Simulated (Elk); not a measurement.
Which element?

Cell vectors (Å):

```
0.0000 1.8075 1.8075
1.8075 0.0000 1.8075
1.8075 1.8075 0.0000
```

```csv
atom,a,b,c
X,0.0000,0.0000,0.0000
```

Method: PBEsol, all-electron APW+lo in Elk 11.2.3 with local patches, scalar-relativistic. k mesh 24×24×24, line width of 0.190 eV, RKmax 7.5.

Independent-particle optical response of a crystal from Kohn-Sham bands on the k mesh, Lorentzian lines, Drude term, no local fields or excitons; Cartesian axes as in the cell vectors.

```json
{"Line width": "0.1905 eV", "Further gaussian width": "0.3 eV"}
```

| photon energy (eV) | dielectric imag xx |
| --- | --- |
| 0.8 | 27.69 |
| 1.6 | 7.86 |
| 2.4 | 7.98 |
| 3.2 | 6.68 |
| 4 | 5.81 |
| 4.8 | 6.25 |
| 5.6 | 4.8 |
| 6.4 | 3.67 |
| 7.2 | 3.21 |
| 8 | 2.72 |
| 8.8 | 2.4 |
| 9.6 | 2.01 |
| 10.4 | 1.87 |
| 11.2 | 1.76 |
| 12 | 1.81 |
| 12.8 | 1.8 |
| 13.6 | 1.74 |
| 14.4 | 1.73 |
| 15.2 | 1.6 |
| 16 | 1.41 |
| 16.8 | 1.25 |
| 17.6 | 1.1 |
| 18.4 | 0.97 |
| 19.2 | 0.85 |
| 20 | 0.75 |
| 20.8 | 0.72 |
| 21.6 | 0.71 |
| 22.4 | 0.79 |
| 23.2 | 0.92 |
| 24 | 1.04 |
| 24.8 | 0.98 |

Problem. All X atoms are one element. Which one was computed?

Solution. Cu; the crystal is Cu (Fm-3m).

Caveats: filled d bands lie too high at this level, so their transitions start too early; this read-out of Elk was held against a second program or published values on a few crystals only; spectra summed at the mesh points alone.

Timing: a run of the Elk calculation behind this needed 16 s on one thread of Intel Xeon Platinum 8488C (Sapphire Rapids). Command: `OMP_NUM_THREADS=1 elk`. The host was shared, so the time is rough.
